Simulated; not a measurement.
# CsFeF3 (Pm-3m): notebook, part 2 of 2

The steps go on from the part before.

## (6) Single point, PBE, collinear spin, ferromagnetic start

input.yaml reads:

```yaml
crystal:
  lattice:
    - [4.31177, 0.0, 0.0]
    - [0.0, 4.31177, 0.0]
    - [0.0, 0.0, 4.31177]
  atoms:
    - { symbol: Cs, position: [0.0, 0.0, 0.0] }
    - { symbol: Fe, position: [0.5, 0.5, 0.5], spin: 3.0 }
    - { symbol: F, position: [0.5, 0.0, 0.5] }
    - { symbol: F, position: [0.5, 0.5, 0.0] }
    - { symbol: F, position: [0.0, 0.5, 0.5] }
hamiltonian:
  xc: pbe
  pseudopotentials: { kind: paw }
magnetization:
  spin_polarized: true
  initial_magnetization: 3.0
  spin_locking: { lock_magnetization: hard }
kpoints:
  mp_grid: { grid: [5, 5, 5] }
scf:
  occupations: { method: fermi_dirac, width: 0.05 }
  lower_state_search: "off"
output:
  forces: true
  stress: true
  eigenvalues: true
```

Potentials or basis: built-in PAW.

Started as:

```console
dft run input.yaml --threads 2 --pin off --max-ram 5632MiB --backend cpu --events-out ev --progress --plain --runs-dir out
```

The log of the run:

```text
Warning: output.stress: scf.convergence.dr2_threshold = 1e-7 eV (the SCF's general default) is looser than the 5e-10 eV advised for a printed stress (1e-10 eV for each atom of the cell: 5). What an SCF threshold leaves in a stress goes as its square root, and in the free energy as the threshold itself, and one threshold admits the most on a small cell: of the crystals measured, under no hybrid functional and no lock of the moments, on runs that ended without the residual-converged pass, on stresses that held no estimate of that error, the worst erred by over 100 MPa in a component at 1e-7 eV an atom and by under 5 at 1e-10. Set scf.convergence.dr2_threshold to 5e-10 eV or tighter. The threshold is an SCF's pass mark: one that does not reach it within its budget of iterations ends unconverged, or closes short of it on a stop that the run arms, and scf.convergence.dr2_threshold's page says what that costs each kind of run
Warning: RAYON_NUM_THREADS=2 ignored (pool sized by the plan → 2); use --threads N
Engine: dft, aarch64-unknown-linux-gnu
Pseudopotentials: kind: paw
Pseudopotential: Cs, paw, valence charge 9, recommended cutoff 420 eV (normal), Cs.paw
Pseudopotential: Fe, paw, valence charge 16, recommended cutoff 420 eV (normal), Fe.paw
Pseudopotential: F, paw, valence charge 7, recommended cutoff 420 eV (normal), F.paw
Functional definition: PBE
  parameter kappa = 0.804
  parameter beta = 0.06672455060314922
  exchange = pbe_x(kappa = kappa, mu = beta*pi^2/3)
  correlation = pbe_c(beta = beta)
Crystal: 5 atoms, lattice volume = 80.162 Å³
Basis set: ecut = 420 eV, 1551 PW (Γ), exchange–correlation on 60×60×60 points (8 copies of the dense FFT grid, shifted against one another)
Bands: 30, of which v1, the nominal top of the filled ones, is band 23 counted from 1 (22 counted from 0)
Symmetry: 48 space group operations
Space group: Pm-3m (ITA 221), of the structure as read, at distance tolerance 4.3e-5 Å
Magnetic group: BNS 221.92 (UNI 1594), of the structure as read, at distance tolerance 4.3e-5 Å
k-points: 10 of 125
Non-local potential: Cs, projectors of the file, l = 0: 3, l = 1: 2, l = 2: 2, l = 3: 2
Non-local potential: Fe, projectors of the file, l = 0: 3, l = 1: 2, l = 2: 3, l = 3: 1
Non-local potential: F, projectors of the file, l = 0: 2, l = 1: 2, l = 2: 1
PAW form: soft (Blöchl's): semilocal exchange-correlation on the pseudo side does not see the compensation charge
PAW one-centre angular grid: Cs, 194 points (default); XC on 64 Gauss nodes
PAW one-centre angular grid: Fe, 590 points (default); XC on 64 Gauss nodes
PAW one-centre angular grid: F, 110 points (default); XC on 64 Gauss nodes
Initial density: superposition of atomic densities (chi_scale 0.1, normalization cell, long waves kept (reshape's long-wave potential 0.00 eV rms))
Starting moments: Σ|m| = 3 μB on 1 of 5 sites
Initial wavefunctions: pseudopotential atomic-orbital guess
Functional: x = pbe(κ = 0.804, μ = 0.2195149727645171), c = pbe(β = 0.06672455060314922)
SCF iter   1: F=—  HF=-12599.940855 eV  |F-HF|=—  |Δ(HF+E_count)|=         —  Δρ=3.97e-1 (↑1.42e-1 ↓3.97e-1)  dr2=2.23e2  dr2_m=1.24e1  M=3.000 μB ∫|m|=3.019 μB  β_m=0.30  ethr=3.10e-3  ⟨swp⟩=7.4  Hψ=2713  notcnv=0
preconditioner: auto → Kerker (q_TF=auto, 2.487 Å⁻¹)  [metal: Δε(μ)=0.022 eV  Ē_g=12.161 eV  σ=0.050 eV  W_gap=0.11  n_scr=18 (ndim 8)  ℏωp=25.6 eV  f_vac=0.000  D(μ)=8.88/eV (n_scr^D=122)]
spin=Collinear: Kerker preconditioning applied to the charge; magnetization (m = ρ↑ − ρ↓) channel mixes plain (no charge-response kernel on spin).
SCF iter   2: F=—  HF=-12581.398310 eV  |F-HF|=—  |Δ(HF+E_count)|=    1.85e1  Δρ=1.08e-1 (↑6.59e-2 ↓1.08e-1)  dr2=1.25e1  dr2_m=6.10e-1  M=3.000 μB ∫|m|=3.038 μB  β_m=0.27  ethr=3.10e-3  ⟨swp⟩=4.2  Hψ=2044  notcnv=0  defer=22
SCF iter   3: F=—  HF=-12578.723867 eV  |F-HF|=—  |Δ(HF+E_count)|=    2.67e0  Δρ=6.23e-2 (↑2.63e-2 ↓6.23e-2)  dr2=2.67e0  dr2_m=5.42e-1  M=3.000 μB ∫|m|=3.034 μB  β_m=0.59  ethr=3.10e-3  ⟨swp⟩=3.1  Hψ=1404  notcnv=0  defer=13
SCF iter   4: F=—  HF=-12578.523055 eV  |F-HF|=—  |Δ(HF+E_count)|=   2.01e-1  Δρ=1.53e-2 (↑9.50e-3 ↓1.53e-2)  dr2=4.10e-1  dr2_m=5.01e-2  M=3.000 μB ∫|m|=3.029 μB  β_m=0.73  ethr=3.10e-3  ⟨swp⟩=3.0  Hψ=1357  notcnv=0  defer=20
SCF iter   5: F=—  HF=-12578.498791 eV  |F-HF|=—  |Δ(HF+E_count)|=   2.43e-2  Δρ=5.08e-3 (↑5.08e-3 ↓4.53e-3)  dr2=1.27e-1  dr2_m=6.12e-4  M=3.000 μB ∫|m|=3.034 μB  β_m=0.86  ethr=8.91e-4  ⟨swp⟩=2.9  Hψ=1142  notcnv=0  defer=21
SCF iter   6: F=—  HF=-12578.463485 eV  |F-HF|=—  |Δ(HF+E_count)|=   3.53e-2  Δρ=2.31e-3 (↑2.31e-3 ↓2.12e-3)  dr2=2.66e-2  dr2_m=9.26e-5  M=3.000 μB ∫|m|=3.032 μB  β_m=0.92  ethr=2.76e-4  ⟨swp⟩=2.9  Hψ=1072  notcnv=0  defer=21
SCF iter   7: F=—  HF=-12578.455885 eV  |F-HF|=—  |Δ(HF+E_count)|=   7.60e-3  Δρ=1.97e-3 (↑1.96e-3 ↓1.97e-3)  dr2=6.98e-3  dr2_m=5.80e-5  M=3.000 μB ∫|m|=3.033 μB  β_m=0.89  ethr=5.78e-5  ⟨swp⟩=2.6  Hψ=1148  notcnv=0  defer=22
SCF iter   8: F=—  HF=-12578.453808 eV  |F-HF|=—  |Δ(HF+E_count)|=   2.08e-3  Δρ=3.78e-4 (↑3.78e-4 ↓2.89e-4)  dr2=2.67e-4  dr2_m=1.92e-5  M=3.000 μB ∫|m|=3.032 μB  β_m=0.95  ethr=1.52e-5  ⟨swp⟩=2.0  Hψ=1098  notcnv=0  defer=22
SCF iter   9: F=—  HF=-12578.453960 eV  |F-HF|=—  |Δ(HF+E_count)|=   1.52e-4  Δρ=1.43e-4 (↑1.43e-4 ↓9.26e-5)  dr2=5.84e-5  dr2_m=1.43e-6  M=3.000 μB ∫|m|=3.032 μB  β_m=0.97  ethr=5.81e-7  ⟨swp⟩=2.0  Hψ=911  notcnv=0  defer=22
SCF iter  10: F=—  HF=-12578.453987 eV  |F-HF|=—  |Δ(HF+E_count)|=   2.78e-5  Δρ=4.90e-5 (↑4.90e-5 ↓4.32e-5)  dr2=7.20e-6  dr2_m=8.51e-8  M=3.000 μB ∫|m|=3.032 μB  β_m=0.99  ethr=1.27e-7  ⟨swp⟩=2.2  Hψ=863  notcnv=0  defer=22
SCF iter  11: F=—  HF=-12578.453992 eV  |F-HF|=—  |Δ(HF+E_count)|=   4.85e-6  Δρ=9.37e-6 (↑9.37e-6 ↓8.40e-6)  dr2=2.06e-7  dr2_m=3.58e-9  M=3.000 μB ∫|m|=3.032 μB  β_m=0.99  ethr=1.57e-8  ⟨swp⟩=2.1  Hψ=929  notcnv=0  defer=22
iter 12 met the thresholds in force, and the SCF goes on: an eigenvalue changes by 0.71 meV, over its tolerance of 0.50 meV (output.eigenvalues, Limitations)
SCF iter  12: F=-12578.453993 eV  HF=-12578.453993 eV  |F-HF|=2.48e-9  |Δ(HF+E_count)|=   3.60e-7  Δρ=4.28e-6 (↑4.28e-6 ↓3.88e-6)  dr2=3.11e-8  dr2_m=3.31e-10  M=3.000 μB ∫|m|=3.032 μB  β_m=1.00  ethr=2.17e-10  ⟨swp⟩=10.4  Hψ=2801  notcnv=0
SCF iter  13: F=-12578.453993 eV  HF=-12578.453993 eV  |F-HF|=8.84e-10  |Δ(HF+E_count)|=   1.89e-8  Δρ=3.96e-7 (↑3.69e-7 ↓3.96e-7)  dr2=4.34e-10  dr2_m=3.00e-12  M=3.000 μB ∫|m|=3.032 μB  ethr=6.75e-11  ⟨swp⟩=1.9  Hψ=1699  notcnv=0
SCF 1 converged in 13 iterations: F = -12578.453993 eV  dr2 = 4.34e-10
SCF converged after 13 iterations
Stability checked in part: among states of this total moment the steps that led to this state did not find it unstable. No probe was made; neither looks for a lower state of another moment (fixed_total_moment; see scf.lower_state_search)
an eigenvalue changed by more than its tolerance at an iteration that met the thresholds in force, so the SCF went on 1 time: the last check found none over its tolerance
Magnetization: 3.0000 μB (24.5000 up, 21.5000 down)
Absolute magnetization: 3.0325 μB (∫|ρ↑−ρ↓|, with the PAW one-centre terms)
Spin contamination: 0.0228 ħ² per cell (⟨S²⟩ above its minimum at these occupations)
Per-site moments (μB) at R_I (Å): [(-0.00043553359817544526, 1.2576637449406471), (2.6855104329692856, 0.8893025625000001), (0.027446322979965364, 0.8893025625000001), (0.027446322979964705, 0.8893025625000001), (0.027446322979964844, 0.8893025625000001)]
Free energy (F): -12578.453993 eV
Harris-Foulkes:  -12578.453993 eV  (|F-HF|=8.84e-10)
Internal energy: -12578.393244 eV  (E = F + TS)
E sigma→0 (E₀):  -12578.423618 eV
Entropy (-TS):   -0.060749 eV (-12.150 meV/atom)
Fermi energy:    7.339187 (↑ 6.615251, ↓ 8.063122) eV
--- Per-component energies (eV) ---
  E_band       = -469.026827
  E_kinetic    = 1101.215789
  E_local      = -5362.067295  (includes V_loc(G=0)·N_el)
  E_nonlocal   = 482.566204
  E_hartree    = 2206.926531
  E_xc         = -527.911775
  E_vxc        = -580.001592  (∫ρ·V_xc dr)
  E_paw        = -7039.109664  (= ΣΔE_a)
  E_vpaw       = -524.599691  (= ΣTr[D̂ρ^β])
  E_aug_tail   = 0.006852  (compensation charges beyond the density's cutoff)
  E_ewald      = -3440.019887
  E_smearing   = -0.060749  (= −TS)
  E_closure    = 0.000000  (closes the sum)
  Σ components = -12578.453993   (vs F -12578.453993, Δ=0.00e0)
--- Forces (eV/Å), atoms counted from 1 ---
  atom   1  Cs    -0.00000000    -0.00000000     0.00000000
  atom   2  Fe     0.00000000     0.00000000    -0.00000000
  atom   3  F      0.00000000    -0.00000000     0.00000000
  atom   4  F     -0.00000000    -0.00000000     0.00000000
  atom   5  F      0.00000000    -0.00000000     0.00000000
  max |Σ_I F_I| component: 2.03e-28 eV/Å
--- Stress (GPa, compression-positive) ---
       -2.243002       0.000000       0.000000
        0.000000      -2.243002       0.000000
       -0.000000       0.000000      -2.243002
  P = ⅓ Tr σ = -2.2430 GPa (-22.430 kbar)
--- Band table (eV; the first three rows and the last of 20) ---
  k-point 0 ↑: bands = ["-81.1043", "-47.1764", "-47.1764", "-47.1764", "-16.1534", "-15.6850", "-15.6850", "-12.7759", "-0.1874", "-0.1874", "-0.1874", "2.0490", "2.0490", "2.0490", "3.0920", "3.0920", "3.0920", "3.6656", "3.6656", "3.6656", "5.2931", "5.2931", "5.2931", "5.3601", "5.3601", "9.8211", "12.6452", "12.6452", "15.7394", "15.7394"]
  k-point 1 ↑: bands = ["-81.1043", "-47.1766", "-47.1764", "-47.1764", "-16.0991", "-15.7068", "-15.6837", "-12.7975", "-0.1517", "-0.0777", "-0.0777", "1.6695", "1.9731", "1.9731", "3.0015", "3.0015", "3.0294", "3.2751", "3.5268", "3.5268", "5.2974", "5.3615", "5.4629", "5.4629", "5.7617", "10.4926", "12.9453", "13.2235", "15.5709", "15.5709"]
  k-point 2 ↑: bands = ["-81.1043", "-47.1770", "-47.1764", "-47.1764", "-15.9806", "-15.7726", "-15.6816", "-12.8325", "-0.0805", "0.1411", "0.1411", "1.1695", "1.7598", "1.7598", "2.7664", "2.9319", "3.0078", "3.0078", "3.2370", "3.2370", "5.3043", "5.3636", "5.7038", "5.7038", "6.2017", "11.9665", "13.4856", "13.5156", "15.3678", "15.3678"]
  k-point 9 ↓: bands = ["-77.8778", "-44.0183", "-44.0183", "-44.0183", "-15.7358", "-15.6962", "-15.6962", "-12.8146", "-0.6631", "-0.6631", "-0.5281", "0.4894", "1.9061", "1.9061", "3.1175", "3.3212", "3.3212", "3.5410", "3.5410", "3.5587", "8.2716", "8.2779", "8.2779", "9.8718", "9.8718", "12.9367", "13.1983", "13.1983", "15.9373", "16.8370"]
```

It took 2.9 s on 2 threads of Arm Neoverse V1, shared host; peak memory 0.35 GiB.

Results:

- Free energy: -12578.4540 eV
- Pressure: -2.2 GPa
- Net moment: 3.00 μB per cell
- Absolute moment: 3.03 μB per cell
- Site moments: Cs -0.00; Fe +2.69; F +0.03 μB

Caveat: the pressure holds a Pulay correction of +0.5 GPa for the finite cutoff; the total moment is fixed, so each spin has its own Fermi level; a cell with one magnetic atom can't hold antiferromagnetic order, which such compounds often take; the thresholds are loose for stress. The run has no spin-orbit coupling, so splittings on Cs are missing.

## (7) Summary

```csv
spin,fixed moment (μB),pressure (GPa),moment (μB)
"collinear, program default start",0.0,-5.2,0.00
"collinear, ferromagnetic start",0.8,-4.1,0.80
"collinear, ferromagnetic start",1.5,-4.5,1.50
"collinear, ferromagnetic start",2.2,-3.6,2.20
"collinear, ferromagnetic start",3.0,-2.2,3.00
```

Alike in all rows: task single point; level PBE; potentials or basis built-in PAW; cell as given; k mesh 5 × 5 × 5; cutoff (eV) 420; smearing fermi-dirac 0.05 eV.

Caveats: the total moment is fixed, so each spin has its own Fermi level; the thresholds are loose for stress; a cell with one magnetic atom can't hold antiferromagnetic order, which such compounds often take (some runs).

Absolute energies hang on the potentials; compare differences alone.
